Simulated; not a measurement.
Property card for YSi$_{2}$Os$_{2}$

The calculation used an electronic-structure code, DFT PBEsol, scalar-relativistic, plane waves, PAW.

Settings: cutoff 420 eV, Γ-centred mesh 12×12×12 on the computed 5-atom cell, Gaussian smearing of 0.10 eV; no spin polarisation.

The structure is relaxed at this level of theory with its symmetry kept. Whether it is the stable form of this composition wasn't checked.

Symmetry: I4/mmm, No. 139, tetragonal system. Conventional cell: a = 4.127 Å, b = 4.127 Å, c = 9.638 Å, α = 90.00°, β = 90.00°, γ = 90.00°. Around Y (site symmetry 4/mmm) lie 10 Si at 3.17 to 3.59 Å and 8 Os at 3.17 Å. Si (site symmetry 4mm) is surrounded by 4 Os at 2.38 Å and 1 Si at 2.45 Å. Os (site symmetry -4m2) has 4 Si at 2.38 Å as nearest neighbours.

| Item | Value |
| --- | --- |
| Volume per atom | 16.41 Å³ |
| Formation energy from the elements' standard states (uncorrected) | -0.738 eV/atom |
| Kohn–Sham band gap | none (metal) |
| Density of states at the Fermi level | 2.61 states/eV per cell |
| Löwdin character within 0.5 eV of the Fermi level | Os 5d 58 %, Y 4d 21 %, Si 3p 10 %, unprojected 5 % |
| Bulk modulus | 180 GPa |
| Its pressure derivative | 4.6 |
| Bader charges (e) | Y (1 in the cell) 1.68, Si (2 in the cell) 0.58, Os (2 in the cell) -1.42 |

Spin-orbit coupling is left out, which matters for the bands of heavy elements.

Cost: 6 runs of about 9.5 core-minutes in all, on Arm Neoverse V2 (shared hosts).